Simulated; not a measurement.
Structures of RbCl: which is lowest?

Plane-wave DFT with scalar-relativistic PAW potentials, cutoff 420 eV, Γ-centred meshes chosen by cell and gap, Gaussian smearing with energies taken to zero width. Every cell was relaxed (cell and atoms) in a run of its own, within the symmetry of its start. Functional: PBE.

Relaxed structures (starts from databases or built by putting these elements on another compound's sites):
A. Fm-3m, 2 atoms in the computed cell, a = 6.696 Å; sites (symmetry × multiplicity) Rb m-3m × 4, Cl m-3m × 4; start: database
B. Pm-3m, 2 atoms in the computed cell, a = 3.998 Å; sites (symmetry × multiplicity) Rb m-3m × 1, Cl m-3m × 1; start: database

Question: Rank them by energy. Could pressure change the order?

Answer:
| structure | group | E − E(lowest) (meV/atom) | V (Å³/atom) | gap on mesh (eV) |
| --- | --- | --- | --- | --- |
| A | Fm-3m | 0.0 | 37.53 | 4.84 |
| B | Pm-3m | 61 | 31.96 | 4.77 |

A is lowest, 61 meV/atom under B. B is denser by 5.56 Å³/atom, so pressure favours it: ΔE/ΔV, with ΔE in eV and 1 eV/Å³ = 160.2 GPa, gives about 1.8 GPa for equal enthalpy if both cells were rigid, a rough figure since the two compress differently. Other structures may lie lower than all of these, and vibrations aren't counted.

Timing: of two timed runs behind this (PBE cell relaxation; inputs of 2 atoms), the shorter needed 5.1 s of wall time and the longer 12 s, on 1 to 4 threads of Arm Neoverse V1 or Intel Xeon at 2.5 GHz (Skylake/Cascade Lake). The hosts were shared with other jobs. The program was a development build.
